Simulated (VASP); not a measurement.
Input of a VASP 6.6.1 run:

The input INCAR:

```
SYSTEM = BP
ALGO     = Normal         ! electronic algorithm
EDIFF    = 1E-6           ! SCF threshold, eV
EDIFFG   = -0.005         ! ionic threshold
ENCUT    = 600            ! plane-wave cutoff, eV
GGA      = PE             ! functional
IBRION   = 2              ! ionic algorithm
ISIF     = 3              ! what is computed and relaxed
ISMEAR   = 0              ! smearing method
LASPH    = .True.         ! aspherical terms in the spheres
LCHARG   = .False.        ! write CHGCAR
LREAL    = .False.        ! projectors in reciprocal space
LWAVE    = .False.        ! write WAVECAR
NELM     = 100            ! most SCF steps
NSW      = 100            ! ionic steps
PREC     = Accurate       ! precision mode
SIGMA    = 0.02           ! smearing width, eV
```

Contents of KPOINTS:

```
k-points
0
Gamma
  12 12 6
  0 0 0
```

POSCAR

```
BP
1.0
    3.1883156361      0.0000000000      0.0000000000
   -1.5941578181      2.7611623362      0.0000000000
    0.0000000000      0.0000000000      5.2900735300
B P
2 2
Direct
    0.6666666700      0.3333333300      0.5004073400
    0.3333333300      0.6666666700      0.0004073400
    0.6666666700      0.3333333300      0.8745926600
    0.3333333300      0.6666666700      0.3745926600
```

Potentials or basis: VASP PAW PBE potentials, release 64 (B, P).

Launch:

```console
$ cat potpaw_PBE.64/B/POTCAR potpaw_PBE.64/P/POTCAR > POTCAR
$ mpirun -np 1 vasp_std > vasp.out
```

Q: What does it give for the relaxed volume?

A: 11.75 Å³/atom.

Q: Predict the band gap on the k mesh.

A: 1.07 eV, indirect (least direct gap 2.74 eV).

Forces in eV/Å, atoms in the order of the input:
```
B    0.000  0.000  0.005
B    0.000  0.000  0.005
P    0.000  0.000 -0.005
P    0.000  0.000 -0.005
```

A k mesh can miss the band edges.

The PBE cell relaxation behind this (4 atoms in its input) took 1.8 min of wall time on one MPI rank of AMD EPYC 7R13 (Zen 3). The host was shared, so the time is rough.
